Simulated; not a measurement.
## Structures of YOF: which is lowest?

Plane-wave DFT with scalar-relativistic PAW potentials, cutoff 420 eV, Γ-centred meshes chosen by cell and gap, Gaussian smearing with energies taken to zero width. Every cell was relaxed (cell and atoms) in a run of its own, within the symmetry of its start. Functional: PBEsol.

Relaxed structures (starts from databases or built by putting these elements on another compound's sites):
A. P4/nmm, 6 atoms in the computed cell, a = 3.811 Å, c = 5.421 Å; sites (symmetry × multiplicity) Y 4mm × 2, O -4m2 × 2, F -4m2 × 2; start: database
B. R-3m, 6 atoms in the computed cell, a = 3.774 Å, c = 18.818 Å; sites (symmetry × multiplicity) Y 3m × 6, O 3m × 6, F 3m × 6; start: database

Rank them by energy. Could pressure change the order?

| structure | group | E − E(lowest) (meV/atom) | V (Å³/atom) | gap on mesh (eV) |
| --- | --- | --- | --- | --- |
| B | R-3m | 0.0 | 12.90 | 4.96 |
| A | P4/nmm | 12.5 | 13.12 | 5.06 |

B is lowest, 13 meV/atom under A. The lowest is also the densest of these, so pressure wouldn't bring one of the others in at first order. Other structures may lie lower than all of these, and vibrations aren't counted.

Of two timed runs behind this (PBEsol cell relaxation; inputs of 6 atoms), the shorter needed 15 s of wall time and the longer 5.6 min, on 1 to 2 threads of Arm Neoverse V1 or Intel Xeon at 2.5 GHz (Skylake/Cascade Lake). The hosts were shared, so the times are rough. The program was a development build.
